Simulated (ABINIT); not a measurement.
Al2O3:

```
Al O
1.0
     2.39880    1.38495    4.46271
    -2.39880    1.38495    4.46271
     0.00000   -2.76990    4.46271
Al O
4 6
Direct
  0.69320 0.69320 0.69320
  0.30680 0.30680 0.30680
  0.50000 0.50000 0.50000
  0.00000 0.00000 0.00000
  0.10797 0.39604 0.72036
  0.27964 0.89203 0.60396
  0.60396 0.27964 0.89203
  0.39604 0.72036 0.10797
  0.72036 0.10797 0.39604
  0.89203 0.60396 0.27964
```

Measurements of this composition are mostly on another form, of space group No. 167.

| Property | Result |
| --- | --- |
| Program | ABINIT 10.8.3 (patched build) |
| Task | relaxation of cell and atoms |
| Functional | PBEsol |
| Potentials or basis | JTH PAW PBE v2.0 |
| Cutoff | 626 eV |
| k mesh | 5 × 5 × 5 |
| Occupations | fermi-dirac, width 0.05 eV |
| Spin | no spin polarisation |

At the start: pressure 4.1 GPa; volume 8.90 Å³/atom.

Q: How do energy, volume and symmetry change on relaxing?

A: Over 7 steps the energy falls by 2.1 meV/atom and the volume is 9.05 Å³/atom (+1.7 %); space group R-3 (No. 148, to 0.05 Å).

The path:
```tsv
step	energy change (eV)	largest force (eV/Å)	pressure (GPa)	volume (Å³)
1	0.0000	0.1949	4.11	88.96
2	-0.0184	0.0956	0.64	90.08
3	-0.0204	0.0410	0.01	90.43
4	-0.0205	0.0296	-0.02	90.45
5	-0.0207	0.0148	-0.03	90.47
6	-0.0207	0.0111	0.02	90.46
7	-0.0207	0.0003	0.00	90.46
```

Final structure:
```
Al O
1.0
     2.41191    1.39252    4.48902
    -2.41191    1.39252    4.48902
     0.00000   -2.78503    4.48902
Al O
4 6
Direct
  0.69314 0.69314 0.69314
  0.30686 0.30686 0.30686
  0.50000 0.50000 0.50000
  0.00000 0.00000 0.00000
  0.10876 0.39541 0.72052
  0.27948 0.89124 0.60459
  0.60459 0.27948 0.89124
  0.39541 0.72052 0.10876
  0.72052 0.10876 0.39541
  0.89124 0.60459 0.27948
```

Caveat: the PAW data sets were made with another functional, which shifts forces and pressure a little.

Time and hardware: the PBEsol cell relaxation behind this (10 atoms in its input) took 4.3 min on 4 MPI ranks of Arm Neoverse V2. The command was `mpirun --bind-to none -np 4 abinit run.abi > log 2>&1`. The host was shared with other jobs, which can slow a run.
